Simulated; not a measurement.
## Cu2O with Sr replacing Cu, one structure, two calculations

Cell: a supercell of Cu2O (cuprite type, Pn-3m) built from a structure deposited in the COD, with the ions relaxed around the defect (PBE).

Space group R-3m:H (No. 166); a = 12.0491, c = 7.3785 Å, γ = 120.00°.

| site | Wyckoff | site symmetry | x | y | z |
| --- | --- | --- | --- | --- | --- |
| Sr | 3a | -3m | 0.0000 | 0.0000 | 0.0000 |
| Cu2 | 9e | .2/m | 0.6667 | 0.8333 | 0.3333 |
| Cu5 | 18h | .m | 0.9150 | 0.0850 | 0.3612 |
| Cu6 | 18f | .2 | 0.2637 | 0.2637 | 0.0000 |
| O17 | 6c | 3m | 0.0000 | 0.0000 | 0.6950 |
| O18 | 18h | .m | 0.6743 | 0.8371 | 0.0842 |

One atom of each set is listed; the run and its k-mesh use a cell of 24 atoms with edges of 7.38, 7.38, 7.38 Å.

First run. All values are calculated (DFT, PBE, plane waves and PAW, scalar-relativistic, 420 eV cutoff, Γ-centred 3×3×3 k-points, Fermi–Dirac smearing 0.01 eV, cell charge +1), not measured.

```tsv
site	V_zz (10²¹ V/m²)	η
Sr	-27.4	0.00
Cu2	-5.24	0.35
Cu5	-5.77	0.17
Cu6	-5.44	0.22
O17	-9.50	0.00
O18	1.21	0.44
```

Second run. The same atoms and settings, except that the functional is r2SCAN and the cutoff is 500 eV.

Question: What does the second run give?

Answer: 

```json
{"site": "Sr", "V_zz": "-28.5", "η": "0.00", "change of V_zz": "-1.06"}
{"site": "Cu2", "V_zz": "-7.72", "η": "0.24", "change of V_zz": "-2.48"}
{"site": "Cu5", "V_zz": "-8.33", "η": "0.11", "change of V_zz": "-2.56"}
{"site": "Cu6", "V_zz": "-8.00", "η": "0.16", "change of V_zz": "-2.56"}
{"site": "O17", "V_zz": "-9.62", "η": "0.00", "change of V_zz": "-0.12"}
{"site": "O18", "V_zz": "1.19", "η": "0.40", "change of V_zz": "-0.02"}
```

The largest change of V_zz is on Cu6, from -5.44 to -8.00. In per cent, |V_zz| changes by +4 on Sr, +44 to +47 on Cu, -1 to +1 on O (all sites that start above 0.5).

The defect repeats with the cell of 24 atoms, so it feels its images: sites between two images don't show the values beside a lone defect, and zeros or small values of η there can come from the images' arrangement. Cu carries a gradient in the pure host already, so the values there aren't the defect's effect alone. The relaxation keeps the site symmetry -3m of the start, so the impurity can't leave its site, and an angle of 180° at it is imposed, not found; a start off the site could end lower. A uniform background compensates the cell's charge. Semilocal functionals underestimate gradients at Cu(I) with two or three neighbours, in Cu₂O by a fifth to nearly a half. Without spin–orbit coupling (the program notes it for Sr) the gradients can shift by some per cent, and by up to a factor of two, as the program warns.
For the first run: The cell keeps the host's lattice, where the PBE pressure is 10 GPa (in a charged cell this depends on the convention for the mean potential).
For the second run: The cell keeps the host's lattice, where the r2SCAN pressure is 5 GPa (in a charged cell this depends on the convention for the mean potential).

Of two timed runs behind this (inputs of 24 atoms), the shorter needed 93 s of wall time and the longer 3.9 min, on one thread of Arm Neoverse V2. Launch command: `dft run input.yaml --threads 1 --pin off --max-ram 3072MiB --backend cpu --events-out ev --progress --plain --runs-dir out`. The machines were shared, so the times are rough. The program was a development build.
